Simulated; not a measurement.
# TiSi: how settings move the results

The task here is to estimate one member of a computed series from the others.

Program: an electronic-structure code. Level of theory: DFT PBE, scalar-relativistic, plane waves, PAW for the base; runs at other levels say so in their headings and inputs. These are calculated values, not measurements.

1 further run of the same task is left out (set aside as unsound or not needed).

### Starting point

The structure is orthorhombic, space group Pmm2 (No. 25). The conventional cell has a = 3.618 Å, b = 6.492 Å, c = 4.973 Å, α = 90.00°, β = 90.00°, γ = 90.00°. Around Ti (site symmetry mm2) lie 6 Si at 2.31 to 2.54 Å. Ti (site symmetry mm2) is surrounded by 6 Si at 2.51 to 2.58 Å. Ti (site symmetry mm2) is surrounded by 4 Si at 2.44 Å. Around Ti (site symmetry mm2) lie 6 Si at 2.41 to 2.63 Å. Around Si (site symmetry m) lie 6 Ti at 2.41 to 2.58 Å. Around Si (site symmetry m) lie 5 Ti at 2.31 to 2.63 Å.

Structure file:

```cif
data_structure
_symmetry_space_group_name_H-M 'P 1'
_symmetry_Int_Tables_number 1
_cell_length_a 3.6180
_cell_length_b 6.4920
_cell_length_c 4.9730
_cell_angle_alpha 90.000
_cell_angle_beta 90.000
_cell_angle_gamma 90.000
_cell_volume 116.81
loop_
_atom_site_label
_atom_site_type_symbol
_atom_site_fract_x
_atom_site_fract_y
_atom_site_fract_z
_atom_site_occupancy
Ti1 Ti 0.00000 0.50000 0.00000 1
Ti2 Ti 0.50000 0.50000 0.50000 1
Ti3 Ti 0.50000 0.00000 0.50000 1
Ti4 Ti 0.00000 0.00000 0.00000 1
Si1 Si 0.00000 0.76600 0.62500 1
Si2 Si 0.00000 0.23400 0.62500 1
Si3 Si 0.50000 0.28800 0.07800 1
Si4 Si 0.50000 0.71200 0.07800 1
```

Source of the structure: the Crystallography Open Database. It is taken as it stands there.

### The base run, which the others are set against

The input, input.yaml:

```yaml
crystal:
  lattice:
    - [3.618, 0.0, 0.0]
    - [0.0, 6.492, 0.0]
    - [0.0, 0.0, 4.973]
  atoms:
    - { symbol: Ti, position: [0.0, 0.5, 0.0] }
    - { symbol: Ti, position: [0.5, 0.5, 0.5] }
    - { symbol: Ti, position: [0.5, 0.0, 0.5] }
    - { symbol: Ti, position: [0.0, 0.0, 0.0] }
    - { symbol: Si, position: [0.0, 0.766, 0.625] }
    - { symbol: Si, position: [0.0, 0.234, 0.625] }
    - { symbol: Si, position: [0.5, 0.288, 0.078] }
    - { symbol: Si, position: [0.5, 0.712, 0.078] }
basis:
  ecutwfc: 420
kpoints:
  mp_grid: { grid: [10, 6, 8] }
hamiltonian:
  xc: pbe
scf:
  occupations: { method: gaussian, width: 0.1 }
output:
  forces: true
  stress: true
  eigenvalues: true
  populations: true
```

Its results, from an earlier run: -1567.8428 eV/atom at zero smearing, pressure 17.56 GPa, largest force 3.482 eV/Å, no gap on the mesh, in 7 SCF cycles and 53 s.

Set-up of the first run:

The input, input.yaml:

```yaml
crystal:
  lattice:
    - [3.618, 0.0, 0.0]
    - [0.0, 6.492, 0.0]
    - [0.0, 0.0, 4.973]
  atoms:
    - { symbol: Ti, position: [0.0, 0.5, 0.0] }
    - { symbol: Ti, position: [0.5, 0.5, 0.5] }
    - { symbol: Ti, position: [0.5, 0.0, 0.5] }
    - { symbol: Ti, position: [0.0, 0.0, 0.0] }
    - { symbol: Si, position: [0.0, 0.766, 0.625] }
    - { symbol: Si, position: [0.0, 0.234, 0.625] }
    - { symbol: Si, position: [0.5, 0.288, 0.078] }
    - { symbol: Si, position: [0.5, 0.712, 0.078] }
basis:
  ecutwfc: 420
kpoints:
  mp_grid: { grid: [10, 6, 8] }
hamiltonian:
  xc: lda
scf:
  occupations: { method: gaussian, width: 0.1 }
output:
  forces: true
  stress: true
  eigenvalues: true
```

Command:

```bash
dft run input.yaml --threads 2 --pin off --max-ram 5120MiB --backend cpu --events-out ev --progress --plain --runs-dir out
```

Steps of the session up to this table: Functional set to LDA; Functional: PBEsol; Functional: r2SCAN.

One of the session's tables, all rows but one given; the rest of the session is left out.

It belongs to the step «The sweep of the functional side by side». 

| functional | pressure (GPa) | largest force (eV/Å) |
| --- | --- | --- |
| PBE | 17.6 | 3.482 |
| LDA | 9.2 | 3.293 |
| PBEsol | 13.0 | 3.411 |
| r2SCAN | ? | ? |

Estimate the missing values for r2SCAN.

As computed: pressure (GPa): 16.7; largest force (eV/Å): 3.498. In the column «pressure (GPa)» it lies between PBEsol (13.0) and PBE (17.6).

Caveats from the session: The listed cell is far from this method's equilibrium (17.6 GPa, forces up to 3.48 eV/Å), so its values are not those of the relaxed crystal.

Wall times with 8 atoms in the input, where recorded: PBEsol single point, 43 s; LDA single point, 43 s; PBE single point, 74 s; r2SCAN single point, 1.8 min. They ran on 2 threads of Intel Xeon at 2.5 GHz (Skylake/Cascade Lake). Each time covers all that its run computed. The hosts were shared with other jobs. The program was a development build.
